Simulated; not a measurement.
NaH3Se2O6: O-17 NMR of the central transition

Cell: a Materials Project structure (computed, not necessarily an observed phase).

Space group P2_1/c (No. 14); a = 4.6900, b = 5.9594, c = 11.2236 Å, β = 110.82°.

```
site  Wyckoff  site symmetry       x       y       z
  Na       2a             -1  0.0000  0.5000  0.5000
  H3       2c             -1  0.0000  0.0000  0.5000
  H4       4e              1  0.1992  0.0272  0.8081
  Se       4e              1  0.3019  0.5920  0.8439
 O13       4e              1  0.5334  0.1554  0.1513
 O14       4e              1  0.8476  0.1318  0.5348
 O15       4e              1  0.9663  0.6461  0.7014
```

One atom of each set is listed.

All values are calculated (DFT, r2SCAN, plane waves and PAW, scalar-relativistic, 500 eV cutoff, Γ-centred 6×4×3 k-points, Fermi–Dirac smearing 0.02 eV), not measured.

O-17 has I = 5/2 and Q = -25.58 mb (Pyykkö 2018); at 7.05 T its Larmor frequency is ν₀ = 40.7 MHz. Only the quadrupole interaction is simulated: positions count from each site's isotropic chemical shift, and shift anisotropy, dipolar and J coupling are left out.

Problem. What does the O-17 spectrum (static powder) show for each site?

Solution. 

```tsv
site	first shell	C_Q (MHz)	η	P_Q (MHz)	δ_QIS (ppm)	breadth (kHz)
O13	1 Se at 1.68 Å; also 1 H at 1.60 Å, 2 Na at 2.64–3.34 Å	-9.24	0.14	9.27	-311	73.6
O14	1 H at 1.22 Å, 1 Se at 1.76 Å, angle 127°; also 1 Na at 2.38 Å	-8.76	0.31	8.89	-286	74.9
O15	1 H at 1.03 Å, 1 Se at 1.83 Å, angle 111°; also 1 Na at 2.48 Å	7.88	0.94	8.98	-292	89.0
```

δ_QIS = −(ν_Q²/30ν₀²)[I(I+1) − 3/4](1 + η²/3) × 10⁶ ppm with ν_Q = 3|C_Q|/[2I(2I−1)]; it falls as 1/B₀² in ppm, and the breadth as 1/B₀ in kHz.

At O13 V_zz points along its bond to Se (within 2°). At O14 V_zz points along the longer of its two bonds, to Se (within 6°).

At this cell the principal stresses reach 5 GPa in size with r2SCAN, which can matter for small gradients. The largest force is 1.0 eV/Å, so the atoms aren't at the calculated equilibrium and relaxing them would move these values.

A run of the calculation behind this (24 atoms in its input) took 2.6 min of wall time on one thread of Intel Xeon Platinum 8488C (Sapphire Rapids). Command: `dft run input.yaml --threads 1 --pin off --max-ram 2560MiB --backend cpu --events-out ev --progress --plain --runs-dir out`. The host was shared, so the time is rough. The program was a development build.
